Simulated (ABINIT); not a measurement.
Runs of ABINIT 10.8.3 (patched build) on CeSb. It takes space group Fm-3m (No. 225, cubic). The conventional cell has a = 6.399 Å, b = 6.399 Å, c = 6.399 Å, α = 90.00°, β = 90.00°, γ = 90.00°. Around Ce (site symmetry m-3m) lie 6 Sb at 3.20 Å. Around Sb (site symmetry m-3m) lie 6 Ce at 3.20 Å. 

```tsv
level	potentials or basis	k mesh	cutoff (eV)	fine-grid cutoff	mesh quality	gap on the mesh (eV)	pressure (GPa)	moment (μB)
PBEsol	JTH PAW PBE v2.0	3 × 3 × 3	544	1088.46 eV	coarse	none	(b)	0.56
PBEsol	JTH PAW PBE v2.0	4 × 4 × 4	544	1088.46 eV	coarse	none	-3.3	(a)
PBE	JTH PAW PBE v2.0	6 × 6 × 6	544	1088.46 eV	not flagged	none	-1.2	0.00
LDA	JTH PAW LDA v2.0	6 × 6 × 6	680	1278.94 eV	not flagged	none	-5.1	0.00
LDA	JTH PAW LDA v2.0	4 × 4 × 4	680	1278.94 eV	coarse	none	-5.1	0.00
```

Alike in all rows: task single point; spin collinear, ferromagnetic start; cell as given; smearing fermi-dirac 0.05 eV.

**Question.** Fill in the values left out.

**Answer.** (a) 0.78; (b) -3.9.

Caveats: some runs use coarse meshes; the magnetic or orbital state may not be the lowest; small starting moments can end in a higher magnetic state in this program; spin-orbit coupling is left out, which moves the levels of the heavy elements; without U or exact exchange the f levels are misplaced, which can close gaps and shift moments and volumes; the PAW data sets were made with another functional, which shifts forces and pressure a little (some runs).

A k mesh can miss the band edges, and the runs leave out spin-orbit coupling on Ce, Sb.

A gap of «none» marks a metal or a gap under the smearing width.

Wall-clock times with 2 atoms in the input: PBEsol single point (2 runs), 81 s to 2 min each; LDA single point (2 runs), 1.8 to 4.2 min each; PBE single point, 3.7 min. They ran on one thread of Arm Neoverse V1. Launch command: `abinit run.abi > log 2>&1`. This isn't a like-for-like benchmark. The hosts were shared with other jobs.
